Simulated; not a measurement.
# RbNO$_{3}$: pressure against volume

RbNO$_{3}$, R3m, a = 5.716 Å, c = 10.171 Å. The structure is a Materials Project entry; whether it is the stable form wasn't checked. The program: PBE, PAW, 420 eV, Γ-centred 6×6×6 mesh on 5 atoms, Gaussian smearing 0.02 eV; no spin polarisation. Shape and atoms are relaxed at each volume; pressure is positive in compression.

| V (Å³/atom) | P (GPa) |
| --- | --- |
| 16.885 | ? |
| 17.461 | 1.21 |
| 18.037 | 0.78 |
| 18.612 | 0.40 |
| 19.188 | 0.01 |
| 19.763 | -0.38 |
| 20.339 | -0.63 |
| 21.107 | -0.93 |

**Question.** Take V0 = 19.188 Å³/atom, count pressures from its P0 = 0.01 GPa, fit the third-order Birch–Murnaghan form to the other rows, and predict the missing pressure.

**Answer.** With the Eulerian strain f = ½[(V0/V)^(2/3) − 1] and y = (P − P0)/[3f(1 + 2f)^(5/2)], the form is the line y = B0 + 1.5 B0 (B0′ − 4) f. Rows (f, y): 0.03245, 10.53; 0.02105, 11.00; 0.01026, 12.04; -0.00975, 14.01; -0.01905, 12.34; -0.03078, 11.93. Means f = 0.0006967, y = 11.975; Σ(Δf)² = 0.003004, ΣΔfΔy = -0.09216; the slope is their ratio. y = 12.00 − 30.68 f GPa, so B0 = 12.0 GPa and B0′ = 4 + 2 × (-30.68)/(3 × 12.00) = 2.30. At V = 16.885, f = 0.04449, y = 10.635 and P = 1.77 GPa. The run gave 1.65 GPa, so the fit is 0.12 GPa too high, 4.7 % of the span of the series, against an rms of 0.05 GPa on the fitted rows. The row lies outside the fitted range. A fourth-order term fitted to the same rows gives P = 1.35 GPa at this row's volume (the line 1.77, the run 1.65), no gain.

Cost: 8 runs of about 1.9 core-minutes in all, on AMD EPYC 9R45 (Zen 5) (shared hosts).